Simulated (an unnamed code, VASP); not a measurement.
# One calculation of NiO2, two programs

```
Ni O
1.0
     1.38318    0.79858    6.88004
    -1.38318    0.79858    6.88004
     0.00000   -1.59716    6.88004
Ni O
1 2
Cartesian
  0.0000 0.0000 0.0000
  0.0000 0.0000 7.8182
  0.0000 0.0000 12.8219
```

Change from the starting cell: volume scaled by 0.96.

Alike in both runs: task single point; functional PBE; k mesh 11 × 11 × 11; occupations fermi-dirac, width 0.05 eV; collinear spin, ferromagnetic start.

|  | VASP | unnamed code |
| --- | --- | --- |
| version | VASP 6.6.1 | unnamed code |
| potentials or method | VASP PAW PBE potentials, release 64 (Ni, O) | unnamed-code PAW |
| plane-wave cutoff (eV) | 520 | 420 |
| valence electrons in the cell | 22 | 30 |

|  | VASP | unnamed code | unnamed code less VASP |
| --- | --- | --- | --- |
| gap on the k mesh at the Fermi level (eV) | 1.37 | 1.39 | +0.022 |
| least direct gap on the mesh (eV) | 1.65 | 1.67 | +0.022 |
| pressure (GPa) | 6.9 | 6.5 | -0.47 |
| largest component of the traceless stress (GPa) | 3.03 | 2.84 | -0.192 |
| rms of the force components (eV/Å) | 0.296 | 0.261 | -0.0355 |
| net moment per atom (μB) | 0.00 | 0.00 | 0.000 |

Atom by atom the forces differ by 0.035 eV/Å (rms over components). With one functional, cell and mesh, what is left measures potentials, basis and numerics. The two sets of potentials don't hold the same shells in valence.

Caveats: an odd mesh through Γ misses points on the zone boundary, where band edges often lie (VASP); odd divisions of the mesh miss points on the zone boundary, where band edges often lie, so the gap on the mesh can be too wide (unnamed code); the pressure holds a Pulay correction of +0.6 GPa for the finite cutoff (unnamed code); the starting moments weren't kept (unnamed code).

Run times:

- unnamed code: 16 s of wall time on 1 thread of an Intel Xeon at 2.3 GHz, started by `dft run input.yaml --threads 1 --pin off --max-ram 3584MiB --backend cpu --events-out ev --progress --plain --runs-dir out`.

Each time is that of a single run on a shared host, so it is rough. A time includes anything else that the run computed. The unnamed code was a development build.
